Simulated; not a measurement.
# EuS (Fm-3m): settings compared, part 2 of 2

The steps go on from the part before.

**3. Elastic constants, LDA, collinear spin, ferromagnetic start**

input.yaml reads:

```yaml
crystal:
  lattice:
    - [0.0, 2.9785, 2.9785]
    - [2.9785, 0.0, 2.9785]
    - [2.9785, 2.9785, 0.0]
  atoms:
    - { symbol: Eu, position: [0.0, 0.0, 0.0], spin: 7.0 }
    - { symbol: S, position: [0.5, 0.5, 0.5] }
hamiltonian:
  xc: lda
  pseudopotentials: { kind: paw }
magnetization:
  spin_polarized: true
kpoints:
  mp_grid: { grid: [6, 6, 6] }
scf:
  occupations: { method: fermi_dirac, width: 0.05 }
output:
  forces: true
  stress: true
elastic:
  mode: relaxed_ion
  stencil: two_point
```

Potentials or basis: built-in PAW.

Run with:

```sh
dft run input.yaml --threads 2 --pin off --max-ram 5632MiB --backend cpu --events-out ev --progress --plain --runs-dir out
```

It took 12 s on 2 threads of Arm Neoverse V1, shared host; peak memory 0.4 GiB.

It converged, with:

| Quantity | Value |
| --- | --- |
| Free energy | -9439.6080 eV |
| Pressure | -7.5 GPa |
| Band gap on the k mesh | none (metal or under the smearing width) |
| Net moment | 6.96 μB per cell |
| Absolute moment | 7.07 μB per cell |
| Site moments | Eu +6.74; S -0.05 μB |
| Elastic constants C11, C12, C44 | 86, 4, 30 GPa |
| Voigt bulk modulus | 31 GPa |

Levels at points of the mesh, in eV from the Fermi level:
Spin up:
```csv
k point,band 13,band 14,band 15,band 16,band 17,band 18
"(0.00, 0.00, 0.00)",0.06,0.06,0.06,0.79,1.07,1.07
"(0.00, 0.00, -0.50)",-0.31,-0.28,-0.26,2.99,3.24,3.64
"(0.00, -0.50, -0.50)",-0.32,-0.28,-0.09,-0.09,3.08,3.17
```
Spin down:
```
             k point  band 6  band 7  band 8  band 9  band 10  band 11
  (0.00, 0.00, 0.00)   -2.47   -2.47   -2.47    1.22     1.74     1.74
 (0.00, 0.00, -0.50)   -5.10   -3.64   -3.64    2.70     3.80     3.80
(0.00, -0.50, -0.50)   -3.64   -2.83   -2.83   -0.28     3.74     3.93
```

Elastic tensor in Voigt notation (GPa, in the Cartesian axes of the cell as first typed):
```
86  4  4  0  0  0
 4 86  4  0  0  0
 4  4 86  0  0  0
 0  0  0 30  0  0
 0  0  0  0 30  0
 0  0  0  0  0 30
```

Caveat: the cell is more than 3 GPa from zero pressure, which shifts response properties; elastic constants of metals need much finer meshes, so these are rough; spin-orbit coupling is left out, which moves the levels of the heavy elements; a cell with one magnetic atom can't hold antiferromagnetic order, which such compounds often take; without U or exact exchange the f levels are misplaced, which can close gaps and shift moments and volumes; the PAW data sets come from PBE, with cores solved anew for the run's functional, which leaves a small shift of forces and pressure.

**4. Band structure, r2SCAN0, collinear spin, ferromagnetic start**

input.yaml reads:

```yaml
crystal:
  lattice:
    - [0.0, 2.9785, 2.9785]
    - [2.9785, 0.0, 2.9785]
    - [2.9785, 2.9785, 0.0]
  atoms:
    - { symbol: Eu, position: [0.0, 0.0, 0.0], spin: 7.0 }
    - { symbol: S, position: [0.5, 0.5, 0.5] }
hamiltonian:
  xc: r2scan0
  pseudopotentials: { kind: paw }
magnetization:
  spin_polarized: true
kpoints:
  mp_grid: { grid: [4, 4, 4] }
  band_path:
    path:
      - [[0.0, 0.0, 0.0], [0.5, 0.0, 0.5], [0.5, 0.25, 0.75], [0.375, 0.375, 0.75], [0.0, 0.0, 0.0], [0.5, 0.5, 0.5], [0.625, 0.25, 0.625], [0.5, 0.25, 0.75], [0.5, 0.5, 0.5], [0.375, 0.375, 0.75]]
      - [[0.625, 0.25, 0.625], [0.5, 0.0, 0.5]]
    npoints: 4
scf:
  occupations: { method: fermi_dirac, width: 0.05 }
  n_extra_bands: 6
output:
  forces: true
  stress: true
  eigenvalues: true
  fatbands: false
```

Run with:

```sh
dft run input.yaml --threads 2 --pin off --max-ram 5632MiB --backend cpu --events-out ev --progress --plain --runs-dir out
```

Run time: 3.3 min. Hardware: 2 threads of Arm Neoverse V2, shared host; peak memory 0.93 GiB.

The run converged. Its results:

* Free energy: -9688.5933 eV
* Pressure: 0.7 GPa
* Band gap on the k mesh: 1.67 eV, indirect (least direct gap 1.94 eV)
* Band gap along the path: 1.67 eV, indirect (least direct gap 1.94 eV)
* Net moment: 7.00 μB per cell
* Absolute moment: 7.13 μB per cell
* Site moments: Eu +6.91; S -0.06 μB

Levels at the corners of the path, in eV from the valence-band top:
Spin up:
| point | band 12 | band 13 | band 14 | band 15 | band 16 | band 17 | band 18 |
| --- | --- | --- | --- | --- | --- | --- | --- |
| Γ | -0.55 | 0.00 | 0.00 | 0.00 | 3.68 | 3.84 | 3.84 |
| X | -0.61 | -0.56 | -0.26 | -0.26 | 1.67 | 6.07 | 6.28 |
| W | -0.61 | -0.58 | -0.57 | -0.51 | 4.65 | 4.65 | 6.61 |
| K | -0.60 | -0.59 | -0.56 | -0.45 | 3.32 | 6.68 | 7.15 |
| Γ | -0.55 | 0.00 | 0.00 | 0.00 | 3.68 | 3.84 | 3.84 |
| L | -0.59 | -0.59 | -0.56 | -0.55 | 5.58 | 6.29 | 6.83 |
| U | -0.60 | -0.59 | -0.56 | -0.45 | 3.32 | 6.68 | 7.15 |
| W | -0.61 | -0.58 | -0.57 | -0.51 | 4.65 | 4.65 | 6.61 |
| L | -0.59 | -0.59 | -0.56 | -0.55 | 5.58 | 6.29 | 6.83 |
| K | -0.60 | -0.59 | -0.56 | -0.45 | 3.32 | 6.68 | 7.15 |
| U | -0.60 | -0.59 | -0.56 | -0.45 | 3.32 | 6.68 | 7.15 |
| X | -0.61 | -0.56 | -0.26 | -0.26 | 1.67 | 6.07 | 6.28 |
Spin down:
```tsv
point	band 4	band 5	band 6	band 7	band 8	band 9	band 10	band 11	band 12	band 13
Γ	-17.80	-14.41	-2.09	-2.09	-2.09	4.15	4.60	4.60	4.60	5.71
X	-17.96	-14.04	-3.37	-2.49	-2.49	2.28	6.99	7.15	8.91	9.39
W	-18.09	-13.69	-3.57	-3.12	-3.12	5.04	5.04	7.48	8.16	9.44
K	-17.92	-13.71	-3.54	-3.27	-2.92	3.74	7.17	8.02	8.28	8.65
Γ	-17.80	-14.41	-2.09	-2.09	-2.09	4.15	4.60	4.60	4.60	5.71
L	-17.83	-13.14	-4.87	-3.35	-3.35	5.67	7.06	7.99	7.99	9.11
U	-17.92	-13.71	-3.54	-3.27	-2.92	3.74	7.17	8.02	8.28	8.65
W	-18.09	-13.69	-3.57	-3.12	-3.12	5.04	5.04	7.48	8.16	9.44
L	-17.83	-13.14	-4.87	-3.35	-3.35	5.67	7.06	7.99	7.99	9.11
K	-17.92	-13.71	-3.54	-3.27	-2.92	3.74	7.17	8.02	8.28	8.65
U	-17.92	-13.71	-3.54	-3.27	-2.92	3.74	7.17	8.02	8.28	8.65
X	-17.96	-14.04	-3.37	-2.49	-2.49	2.28	6.99	7.15	8.91	9.39
```

Caveat: the k mesh is coarse (spacing up to 0.46 Å⁻¹), so the values aren't converged, least of all with exact exchange; the magnetic or orbital state may not be the lowest; spin-orbit coupling is left out, which moves the levels of the heavy elements; a cell with one magnetic atom can't hold antiferromagnetic order, which such compounds often take; the PAW data sets come from PBE, with cores solved anew for the run's functional, which leaves a small shift of forces and pressure; the thresholds are loose for stress.

**5. Band structure, HF, collinear spin, ferromagnetic start**

input.yaml: that of step 4 with these lines changed.

```diff
@@ -9,3 +9,3 @@
 hamiltonian:
-  xc: r2scan0
+  xc: hf
   pseudopotentials: { kind: paw }
@@ -28 +28,5 @@
   fatbands: false
+  write_density: true
+  write_potential: true
+  elf: true
+  volumetric_format: npy
```

Run with:

```sh
dft run input.yaml --threads 2 --pin off --max-ram 5632MiB --backend cpu --events-out ev --progress --plain --runs-dir out
```

Wall time 3.9 min (2 threads of Arm Neoverse V1, shared host); peak memory 0.71 GiB.

The run converged. Its results:

```
Free energy             : -9567.3866 eV
Pressure                : 9.3 GPa
Band gap on the k mesh  : 8.54 eV, indirect (least direct gap 9.33 eV)
Band gap along the path : 8.54 eV, indirect (least direct gap 9.33 eV)
Net moment              : 7.00 μB per cell
Absolute moment         : 7.12 μB per cell
Site moments            : Eu +6.99; S -0.06 μB
```

Levels at the corners of the path, in eV from the valence-band top:
Spin up:
```tsv
point	band 12	band 13	band 14	band 15	band 16	band 17	band 18
Γ	-3.95	0.00	0.00	0.00	10.87	11.10	11.10
X	-3.97	-2.41	-0.79	-0.79	8.54	13.72	13.79
W	-3.97	-2.12	-1.88	-1.88	11.84	11.84	14.23
K	-3.97	-2.19	-2.15	-1.40	10.29	14.28	14.91
Γ	-3.95	0.00	0.00	0.00	10.87	11.10	11.10
L	-3.95	-3.95	-2.01	-2.01	12.51	13.98	14.75
U	-3.97	-2.19	-2.15	-1.40	10.29	14.28	14.91
W	-3.97	-2.12	-1.88	-1.88	11.84	11.84	14.23
L	-3.95	-3.95	-2.01	-2.01	12.51	13.98	14.75
K	-3.97	-2.19	-2.15	-1.40	10.29	14.28	14.91
U	-3.97	-2.19	-2.15	-1.40	10.29	14.28	14.91
X	-3.97	-2.41	-0.79	-0.79	8.54	13.72	13.79
```
Spin down:
```
point  band 6  band 7  band 8  band 9  band 10  band 11
    Γ   -0.56   -0.56   -0.56   11.14    11.84    11.84
    X   -2.09   -1.05   -1.05    9.11    14.24    14.91
    W   -2.33   -1.75   -1.75   12.26    12.26    14.95
    K   -2.25   -1.96   -1.55   10.75    14.73    15.57
    Γ   -0.56   -0.56   -0.56   11.14    11.84    11.84
    L   -3.86   -2.04   -2.04   12.71    14.68    15.92
    U   -2.25   -1.96   -1.55   10.75    14.73    15.57
    W   -2.33   -1.75   -1.75   12.26    12.26    14.95
    L   -3.86   -2.04   -2.04   12.71    14.68    15.92
    K   -2.25   -1.96   -1.55   10.75    14.73    15.57
    U   -2.25   -1.96   -1.55   10.75    14.73    15.57
    X   -2.09   -1.05   -1.05    9.11    14.24    14.91
```

Caveat: the k mesh is coarse (spacing up to 0.46 Å⁻¹), so the values aren't converged, least of all with exact exchange; the magnetic or orbital state may not be the lowest; spin-orbit coupling is left out, which moves the levels of the heavy elements; a cell with one magnetic atom can't hold antiferromagnetic order, which such compounds often take; the PAW data sets come from PBE, with cores solved anew for the run's functional, which leaves a small shift of forces and pressure; the thresholds are loose for stress.

**6. The runs side by side**

| task | level | k mesh | cutoff (eV) | q mesh | points for each segment of the path | atoms under strain | mesh quality | gap on the mesh (eV) | pressure (GPa) | moment (μB) |
| --- | --- | --- | --- | --- | --- | --- | --- | --- | --- | --- |
| phonons | LDA | 6 × 6 × 6 | 420 | 2 × 2 × 2 | 8 | - | not flagged | none | - | 6.96 |
| elastic constants | LDA | 6 × 6 × 6 | 420 | - | - | relaxed | not flagged | none | -7.5 | 6.96 |
| band structure | r2SCAN0 | 4 × 4 × 4 | 500 | - | 4 | - | coarse | 1.67 | 0.7 | 7.00 |
| band structure | HF | 4 × 4 × 4 | 420 | - | 4 | - | coarse | 8.54 | 9.3 | 7.00 |

Alike in all rows: potentials or basis built-in PAW; spin collinear, ferromagnetic start; cell as given; smearing fermi-dirac 0.05 eV.

Caveats: some runs use coarse meshes; spin-orbit coupling is left out, which moves the levels of the heavy elements; a cell with one magnetic atom can't hold antiferromagnetic order, which such compounds often take; the PAW data sets come from PBE, with cores solved anew for the run's functional, which leaves a small shift of forces and pressure; without U or exact exchange the f levels are misplaced, which can close gaps and shift moments and volumes (some runs); the magnetic or orbital state may not be the lowest (some runs); the thresholds are loose for stress (some runs); the cell is more than 3 GPa from zero pressure, which shifts response properties (some runs).

Absolute energies hang on the potentials; compare differences alone.

**7. How close it comes**

Step 2. Against the measured gap of EuS, 1.72 eV (optical; 300 K; powder; “Crystal-field mediated electronic transitions of EuS up to 35 GPa”, 2022, pmc:8786971), the calculated 0.00 eV is off by -1.72 eV. So large a miss can be the level of theory's own, or it may mean another phase, state or a wrong row. Spin-orbit coupling on Eu is left out. The value is that of LDA on a finite k mesh, which can miss the band edges, without temperature or zero-point motion. Semilocal functionals fall short of measured gaps as a rule. The run's magnetic order (collinear spin, ferromagnetic start) needn't be the measured crystal's.

Step 3. Measured gap of EuS: 1.72 eV (optical; 300 K; powder; “Crystal-field mediated electronic transitions of EuS up to 35 GPa”, 2022, pmc:8786971). This calculation gives 0.00 eV (-1.72 eV). So large a miss can be the level of theory's own, or it may mean another phase, state or a wrong row. Spin-orbit coupling on Eu is left out. The value is that of LDA on a finite k mesh, which can miss the band edges, without temperature or zero-point motion. Semilocal functionals fall short of measured gaps as a rule. The run's magnetic order (collinear spin, ferromagnetic start) needn't be the measured crystal's.
